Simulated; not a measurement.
Theory: DFT PBE, scalar-relativistic, plane waves, PAW.

Structure of Sn₃Ge:

```xyz
4
Lattice="0.0000 3.7125 3.7125 3.7125 0.0000 3.7125 3.7125 3.7125 0.0000" Properties=species:S:1:pos:R:3 pbc="T T T"
Sn    1.8562    1.8562    1.8562
Sn    5.5687    5.5687    5.5687
Sn    3.7125    3.7125    3.7125
Ge    0.0000    0.0000    0.0000
```

Settings: cutoff 420 eV, Γ-centred mesh 10×10×10 on the computed 4-atom cell, Gaussian smearing of 0.10 eV; no spin polarisation.

Levels along Γ–X–U | K–Γ–L–W–X, in eV from the Fermi level, sorted by energy at each point. Points in fractions of the primitive reciprocal vectors: Γ (0.000 0.000 0.000), X (0.500 0.000 0.500), U (0.625 0.250 0.625), K (0.375 0.375 0.750), L (0.500 0.500 0.500), W (0.500 0.250 0.750).
```
point k (1/Å, with 2π) band 27  band 28  band 29  band 30  band 31  band 32  band 33
    Γ             0.000    -1.55    -1.46    -1.46    -1.46    -0.49    -0.49    -0.49
    -             0.121    -1.36    -1.21    -0.65    -0.65    -0.40    -0.40    -0.40
    -             0.242    -0.89    -0.57    -0.27    -0.27    -0.17     0.39     0.39
    -             0.363    -0.30     0.05     0.05     0.28     0.34     1.46     1.46
    -             0.484     0.20     0.48     0.48     1.06     1.40     2.60     2.60
    -             0.604     0.71     1.02     1.02     2.00     2.53     3.72     3.72
    -             0.725     1.29     1.66     1.66     2.63     3.14     3.32     3.32
    X             0.846     1.85     2.12     2.19     2.19     2.71     2.71     3.41
    -             0.889     1.61     1.95     2.16     2.44     2.67     2.84     3.45
    -             0.932     1.26     1.64     2.07     2.57     2.81     3.00     3.59
    -             0.975     0.91     1.30     1.94     2.41     3.04     3.20     3.83
    -             1.017     0.58     0.97     1.77     2.22     2.98     3.58     3.91
    -             1.060     0.25     0.64     1.58     2.00     2.85     3.94     3.96
    -             1.103    -0.06     0.33     1.37     1.76     2.68     3.99     4.25
    U             1.145    -0.36     0.02     1.16     1.52     2.48     4.07     4.17
    K             1.145    -0.36     0.02     1.16     1.52     2.48     4.07     4.17
    -             1.274    -0.81    -0.66     0.51     0.80     1.82     3.44     4.41
    -             1.402    -1.50    -0.09     0.14     0.91     1.17     2.71     4.74
    -             1.530    -2.03    -0.60    -0.42     0.59     2.00     2.58     3.52
    -             1.658    -2.04    -1.01    -0.87     0.12     1.27     2.12     2.21
    -             1.786    -1.39    -1.26    -1.19    -0.23     0.45     0.81     0.85
    -             1.915    -1.49    -1.39    -0.74    -0.53    -0.53    -0.36    -0.09
    Γ             2.043    -1.55    -1.46    -1.46    -1.46    -0.49    -0.49    -0.49
    -             2.148    -1.88    -1.05    -1.05    -0.59    -0.59    -0.55    -0.13
    -             2.252    -2.17    -0.88    -0.88    -0.49    -0.49     0.45     0.79
    -             2.357    -2.06    -1.21    -1.21     0.12     0.12     1.44     2.02
    -             2.462    -1.56    -1.56    -1.56     0.80     0.80     2.49     3.32
    -             2.566    -1.88    -1.88    -0.89     1.56     1.56     2.93     3.66
    -             2.671    -2.15    -2.15    -0.08     1.87     2.37     2.37     4.20
    L             2.776    -2.35    -2.35     0.77     0.92     3.10     3.10     3.42
    -             2.861    -1.81    -1.79     0.64     0.80     2.86     2.92     3.79
    -             2.947    -1.13    -1.05     0.30     0.47     2.70     2.80     4.39
    -             3.032    -0.38    -0.22    -0.14     0.02     2.68     2.82     4.72
    -             3.118    -0.65    -0.46     0.49     0.67     2.75     2.92     4.57
    -             3.203    -1.12    -0.94     1.36     1.57     2.88     3.07     4.37
    -             3.289    -1.53    -1.38     2.16     2.32     3.10     3.20     4.25
    W             3.374    -1.75    -1.75     2.60     2.60     3.21     3.30     4.29
    -             3.435    -1.44    -1.17     2.50     2.70     3.11     3.41     4.08
    -             3.495    -0.89    -0.57     2.41     2.80     3.00     3.56     3.85
    -             3.555    -0.30     0.05     2.33     2.89     2.89     3.60     3.71
    -             3.616     0.29     0.66     2.27     2.81     2.95     3.31     3.85
    -             3.676     0.88     1.26     2.23     2.75     2.96     2.97     3.68
    -             3.737     1.44     1.81     2.20     2.54     2.72     2.87     3.48
    X             3.797     1.85     2.12     2.19     2.19     2.71     2.71     3.41
```

A run of the PBE single point behind this (4 atoms in its input) took 72 s on one thread of Intel Xeon Platinum 8259CL (Skylake/Cascade Lake), with a peak memory of 0.59 GiB. The command was `dft run input.yaml --threads 1 --pin off --max-ram 2560MiB --backend cpu --events-out ev --progress --plain --runs-dir out`. The host was shared, and the program was a development build.
